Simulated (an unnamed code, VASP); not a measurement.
# SiC (P6_3mc) in two plane-wave programs

Wanted: the spread between two codes on one cell, functional and k mesh. Of the first pair: The structure shown is the start of the unnamed-code relaxation below; VASP solves that cell, so the two are compared at the walk's first step.

Method: plane waves, with VASP 6.6.1 beside it; r2SCAN, in the unnamed code.

### Step 1. Set-up

The cell holds 108 atoms: 54 Si and 54 C. Cell: a = 9.236 Å, b = 9.236 Å, c = 15.108 Å, α = 90.0°, β = 90.0°, γ = 120.0°.

### Step 2. The unnamed code: relaxation, r2SCAN

The unnamed code runs on its PAW soft_1 files.

The two programs are compared at the cell with which this relaxation starts, whose forces are those of its first step.

File input.yaml:

```yaml
crystal:
  lattice:
    - [9.2359949282, 0.0, 0.0]
    - [-4.6179974641, 7.998606237, 0.0]
    - [0.0, 0.0, 15.1078644027]
  atoms:
    - { symbol: Si, position: [0.1111111111, 0.2222222222, 0.8329853991] }
    - { symbol: Si, position: [0.2222222222, 0.1111111111, 0.3329853991] }
    - { symbol: Si, position: [0.2222222222, 0.1111111111, 0.666501017] }
    - { symbol: Si, position: [0.1111111111, 0.2222222222, 0.166501017] }
    - { symbol: Si, position: [0.0, 0.0, 0.4997224787] }
    - { symbol: Si, position: [0.0, 0.0, 0.9997224787] }
    - { symbol: C, position: [0.0, 0.0, 0.8743669375] }
    - { symbol: C, position: [0.0, 0.0, 0.3743669375] }
    - { symbol: C, position: [0.1111111111, 0.2222222222, 0.7079966829] }
    - { symbol: C, position: [0.2222222222, 0.1111111111, 0.2079966829] }
    - { symbol: C, position: [0.2222222222, 0.1111111111, 0.5415284848] }
    - { symbol: C, position: [0.1111111111, 0.2222222222, 0.0415284848] }
    - { symbol: Si, position: [0.1111111111, 0.5555555556, 0.8329853991] }
    - { symbol: Si, position: [0.2222222222, 0.4444444444, 0.3329853991] }
    - { symbol: Si, position: [0.2222222222, 0.4444444444, 0.666501017] }
    - { symbol: Si, position: [0.1111111111, 0.5555555556, 0.166501017] }
    - { symbol: Si, position: [0.0, 0.3333333333, 0.4997224787] }
    - { symbol: Si, position: [0.0, 0.3333333333, 0.9997224787] }
    - { symbol: C, position: [0.0, 0.3333333333, 0.8743669375] }
    - { symbol: C, position: [0.0, 0.3333333333, 0.3743669375] }
    - { symbol: C, position: [0.1111111111, 0.5555555556, 0.7079966829] }
    - { symbol: C, position: [0.2222222222, 0.4444444444, 0.2079966829] }
    - { symbol: C, position: [0.2222222222, 0.4444444444, 0.5415284848] }
    - { symbol: C, position: [0.1111111111, 0.5555555556, 0.0415284848] }
    - { symbol: Si, position: [0.1111111111, 0.8888888889, 0.8329853991] }
    - { symbol: Si, position: [0.2222222222, 0.7777777778, 0.3329853991] }
    - { symbol: Si, position: [0.2222222222, 0.7777777778, 0.666501017] }
    - { symbol: Si, position: [0.1111111111, 0.8888888889, 0.166501017] }
    - { symbol: Si, position: [0.0, 0.6666666667, 0.4997224787] }
    - { symbol: Si, position: [0.0, 0.6666666667, 0.9997224787] }
[... 72 atom lines left out ...]
    - { symbol: C, position: [0.6666666667, 0.6666666667, 0.8743669375] }
    - { symbol: C, position: [0.6666666667, 0.6666666667, 0.3743669375] }
    - { symbol: C, position: [0.7777777778, 0.8888888889, 0.7079966829] }
    - { symbol: C, position: [0.8888888889, 0.7777777778, 0.2079966829] }
    - { symbol: C, position: [0.8888888889, 0.7777777778, 0.5415284848] }
    - { symbol: C, position: [0.7777777778, 0.8888888889, 0.0415284848] }
basis:
  ecutwfc: 500
  xc_grid: 2
hamiltonian:
  xc: r2scan
  pseudopotentials: { kind: paw, paw: { folder: soft_1 } }
kpoints:
  mp_grid: { grid: [1, 1, 1], shift: [0.25, 0.25, 0.25] }
scf:
  occupations: { method: fermi_dirac, width: 0.01 }
  max_iter: 80
output:
  forces: true
relax:
  f_tol: 0.01
  max_steps: 120
  random_displacement: { amplitude: 0.08, seed: 3874 }
checkpoint:
  write: "../pristine.rattled.run"
  compress: false
  write_wavefunctions: false
  write_every: 100000
```

On the command line:

```
$ dft run input.yaml --threads 4 --pin off --max-ram 15073MiB --backend cpu --events-out ev --progress --plain --runs-dir out
```

Numbers of over 12 decimals in the logs are rounded to 6 here.

The log of the run:

```text
Engine: dft, aarch64-unknown-linux-gnu
Pseudopotentials: kind: paw
Pseudopotential: Si, paw, valence charge 4, recommended cutoff 500 eV (meta_gga), soft_1/Si.paw
Pseudopotential: C, paw, valence charge 4, recommended cutoff 500 eV (meta_gga), soft_1/C.paw
Functional definition: r2SCAN
  parameter k0 = 0.174
  parameter k1 = 0.065
  parameter a1 = 4.9479
  exchange = r2scan_x(k0 = k0, k1 = k1, a1 = a1)
  correlation = r2scan_c
Crystal: 108 atoms, lattice volume = 1116.095 Å³
Basis set: ecut = 500 eV, 28399 PW (Γ), exchange–correlation on 144×144×240 points (8 copies of the dense FFT grid, shifted against one another)
Bands: 324, of which v1, the nominal top of the filled ones, is band 216 counted from 1 (215 counted from 0)
Symmetry: 1 space group operations
k-points: 1
Non-local potential: Si, projectors of the file, l = 0: 2, l = 1: 2, l = 2: 1
Non-local potential: C, projectors of the file, l = 0: 2, l = 1: 2, l = 2: 1
PAW form: soft (Blöchl's): semilocal exchange-correlation on the pseudo side does not see the compensation charge
PAW frozen core: Si, regenerated for the run's functional (the file was generated under x = pbe(κ = 0.804, μ = 0.219515), c = pbe(β = 0.066725))
PAW frozen core: C, regenerated for the run's functional (the file was generated under x = pbe(κ = 0.804, μ = 0.219515), c = pbe(β = 0.066725))
PAW one-centre angular grid: Si, 302 points (default); XC on 160 Gauss nodes
PAW one-centre angular grid: C, 302 points (default); XC on 219 of its mesh's 2255 points in the sphere
Initial density: superposition of atomic densities (chi_scale 0.1, normalization cell, long waves kept (reshape's long-wave potential 0.02 eV rms))
Initial wavefunctions: pseudopotential atomic-orbital guess
Functional: x = r2scan, c = r2scan; τ floored in thin density (d = 2e-4 eV/Å³)
SCF iter   1: F=—  HF=-48186.968585 eV  |F-HF|=—  |Δ(HF+E_count)|=         —  Δρ=1.34e-1  dr2=2.46e2  dr2_τ=2.80e1  ethr=3.10e-3  ⟨swp⟩=6.0  Hψ=1496  notcnv=0  defer=80
preconditioner: auto → Resta (q_TF=auto, 2.329 Å⁻¹)  ε∞=3.9  [insulator: Δε(μ)=4.193 eV  Ē_g=13.545 eV  σ=0.010 eV  W_gap=1.00  n_scr=244 (ndim 8)  ℏωp=23.1 eV  f_vac=0.000  D(μ)=0.00/eV (n_scr^D=0)  ε∞_Penn≈3.9]
SCF iter   2: F=—  HF=-48125.369774 eV  |F-HF|=—  |Δ(HF+E_count)|=    6.16e1  Δρ=4.93e-2  dr2=2.54e1  dr2_τ=2.82e0  ethr=3.10e-3  ⟨swp⟩=4.0  Hψ=798  notcnv=0  defer=103
SCF iter   3: F=—  HF=-48126.855305 eV  |F-HF|=—  |Δ(HF+E_count)|=    1.49e0  Δρ=1.88e-2  dr2=2.59e0  dr2_τ=8.85e-2  ethr=3.10e-3  ⟨swp⟩=2.0  Hψ=427  notcnv=0  defer=29
automatic band count: iteration 3 solves 250 bands in place of 324: the levels show a gap, and the empty bands left out lie too high to hold charge; the band table lists the bands solved (type scf.n_extra_bands for more)
SCF iter   4: F=—  HF=-48127.357043 eV  |F-HF|=—  |Δ(HF+E_count)|=   5.02e-1  Δρ=1.77e-3  dr2=2.51e-2  dr2_τ=3.88e-3  ethr=5.99e-4  ⟨swp⟩=3.0  Hψ=442  notcnv=0  defer=29
SCF iter   5: F=—  HF=-48127.360109 eV  |F-HF|=—  |Δ(HF+E_count)|=   3.07e-3  Δρ=4.83e-4  dr2=2.65e-3  dr2_τ=3.33e-4  ethr=5.80e-6  ⟨swp⟩=3.0  Hψ=432  notcnv=0  defer=29
SCF iter   6: F=—  HF=-48127.360424 eV  |F-HF|=—  |Δ(HF+E_count)|=   3.15e-4  Δρ=1.25e-4  dr2=1.98e-4  dr2_τ=2.23e-5  ethr=6.13e-7  ⟨swp⟩=2.0  Hψ=403  notcnv=0  defer=29
SCF iter   7: F=—  HF=-48127.360027 eV  |F-HF|=—  |Δ(HF+E_count)|=   3.97e-4  Δρ=2.75e-5  dr2=6.36e-6  dr2_τ=3.80e-7  ethr=4.59e-8  ⟨swp⟩=2.0  Hψ=466  notcnv=0  defer=29
SCF iter   8: F=-48127.360029 eV  HF=-48127.360030 eV  |F-HF|=4.16e-7  |Δ(HF+E_count)|=   2.99e-6  Δρ=7.18e-6  dr2=7.50e-7  dr2_τ=9.34e-8  ethr=5.79e-10  ⟨swp⟩=5.0  Hψ=997  notcnv=0
SCF 1 converged in 8 iterations: F = -48127.360029 eV  dr2 = 7.50e-7
  greatest PAW one-centre occupation: 0.674 electrons in one spin orbital (limit 2), on the C atom at site 31 (counted from 0), in its partial waves of l = 0
relax step   1: F+E_penalty+E_count = -48127.36002934 eV  Δ(F+E_penalty+E_count) = +0.000e0 eV  max|allowed force component| = 3.416e0 eV/Å  Δτ_max = 0.0000 Å  (8 SCF iters, dr2 threshold 2.50e-6 eV, accepted)
Initial density: handed on by an earlier stage of this run
Initial wavefunctions: those handed on with the density
iter 1 solved again at ethr=4.49e-4 eV; its pass at ethr=3.10e-3 eV (dr2=1.94e0 eV) is discarded
SCF iter   1: F=—  HF=-48134.425532 eV  |F-HF|=—  |Δ(HF+E_count)|=         —  Δρ=1.19e-2  dr2=1.97e0  dr2_τ=1.57e0  ethr=4.49e-4  ⟨swp⟩=2.0  Hψ=1003  notcnv=0  defer=29
automatic band count: iteration 1 solves 250 bands in place of 324: the levels show a gap, and the empty bands left out lie too high to hold charge; the band table lists the bands solved (type scf.n_extra_bands for more)
[...]
- { symbol: Si, position: [0.222068, 0.110958, 0.666521] }
    - { symbol: Si, position: [0.110868, 0.222155, 0.166532] }
    - { symbol: Si, position: [-0.000550623, 0.000310852, 0.499746] }
    - { symbol: Si, position: [0.000229879, -0.000447679, 0.999754] }
    - { symbol: C, position: [0.00046566, -0.000746033, 0.874524] }
    - { symbol: C, position: [-0.000836433, 0.000561048, 0.374527] }
    - { symbol: C, position: [0.111150, 0.221864, 0.708145] }
    - { symbol: C, position: [0.221779, 0.111243, 0.208159] }
    - { symbol: C, position: [0.221856, 0.111265, 0.541650] }
    - { symbol: C, position: [0.111175, 0.221951, 0.041657] }
    - { symbol: Si, position: [0.111358, 0.555001, 0.833016] }
    - { symbol: Si, position: [0.221579, 0.444779, 0.333022] }
    - { symbol: Si, position: [0.222071, 0.444293, 0.666521] }
    - { symbol: Si, position: [0.110877, 0.555496, 0.166526] }
    - { symbol: Si, position: [-0.000553873, 0.333646, 0.499748] }
    - { symbol: Si, position: [0.000229717, 0.332875, 0.999754] }
    - { symbol: C, position: [0.000460614, 0.332581, 0.874525] }
    - { symbol: C, position: [-0.000836792, 0.333888, 0.374526] }
    - { symbol: C, position: [0.111151, 0.555192, 0.708150] }
    - { symbol: C, position: [0.221776, 0.444575, 0.208157] }
    - { symbol: C, position: [0.221862, 0.444603, 0.541652] }
    - { symbol: C, position: [0.111176, 0.555284, 0.041653] }
    - { symbol: Si, position: [0.111355, 0.888335, 0.833015] }
    - { symbol: Si, position: [0.221590, 0.778117, 0.333020] }
    - { symbol: Si, position: [0.222069, 0.777620, 0.666520] }
    - { symbol: Si, position: [0.110870, 0.888828, 0.166529] }
    - { symbol: Si, position: [-0.000544102, 0.666980, 0.499745] }
    - { symbol: Si, position: [0.000222188, 0.666207, 0.999752] }
    - { symbol: C, position: [0.000461176, 0.665914, 0.874525] }
    - { symbol: C, position: [-0.000831402, 0.667222, 0.374525] }
    - { symbol: C, position: [0.111146, 0.888520, 0.708147] }
    - { symbol: C, position: [0.221780, 0.777915, 0.208155] }
    - { symbol: C, position: [0.221866, 0.777939, 0.541650] }
    - { symbol: C, position: [0.111180, 0.888623, 0.041658] }
    - { symbol: Si, position: [0.444691, 0.221675, 0.833014] }
    - { symbol: Si, position: [0.554915, 0.111451, 0.333019] }
    - { symbol: Si, position: [0.555404, 0.110965, 0.666522] }
    - { symbol: Si, position: [0.444204, 0.222147, 0.166528] }
    - { symbol: Si, position: [0.332784, 0.000314695, 0.499751] }
    - { symbol: Si, position: [0.333559, -0.000460237, 0.999752] }
    - { symbol: C, position: [0.333798, -0.000751259, 0.874525] }
    - { symbol: C, position: [0.332493, 0.000557465, 0.374529] }
    - { symbol: C, position: [0.444492, 0.221868, 0.708146] }
    - { symbol: C, position: [0.555108, 0.111241, 0.208153] }
    - { symbol: C, position: [0.555195, 0.111272, 0.541652] }
    - { symbol: C, position: [0.444515, 0.221950, 0.041653] }
    - { symbol: Si, position: [0.444698, 0.555010, 0.833013] }
    - { symbol: Si, position: [0.554915, 0.444781, 0.333022] }
[...]
- { symbol: Si, position: [0.666115, 0.333649, 0.499747] }
    - { symbol: Si, position: [0.666901, 0.332869, 0.999751] }
[...]
- { symbol: C, position: [0.888524, 0.444599, 0.541649] }
    - { symbol: C, position: [0.777840, 0.555273, 0.041654] }
    - { symbol: Si, position: [0.778032, 0.888349, 0.833015] }
    - { symbol: Si, position: [0.888255, 0.778117, 0.333018] }
    - { symbol: Si, position: [0.888737, 0.777631, 0.666516] }
    - { symbol: Si, position: [0.777540, 0.888821, 0.166528] }
    - { symbol: Si, position: [0.666120, 0.666982, 0.499747] }
    - { symbol: Si, position: [0.666897, 0.666210, 0.999749] }
    - { symbol: C, position: [0.667130, 0.665921, 0.874525] }
    - { symbol: C, position: [0.665831, 0.667223, 0.374527] }
    - { symbol: C, position: [0.777821, 0.888531, 0.708150] }
    - { symbol: C, position: [0.888451, 0.777909, 0.208155] }
    - { symbol: C, position: [0.888523, 0.777927, 0.541649] }
    - { symbol: C, position: [0.777846, 0.888617, 0.041657] }
```

The job ended after 2.1 min (4 threads of Arm Neoverse V2, shared host; peak memory 2.7 GiB).

(Part 1 of 2 ends here.)

[Lines on the potential files, build, host, timing and source positions are cut from VASP's logs without a mark.]

[Logs are printed without paths, hosts, clocks, repeated set-up lines and the standing remarks that a program may print on its own settings, such as how far it seeks lower states.]

[Hosts, paths, dates, database ids (printed as entryN), source tags and the programs' standing remarks are cut or masked in the printed files.]

[VASP runs that did not converge can be left out without a line of their own.]
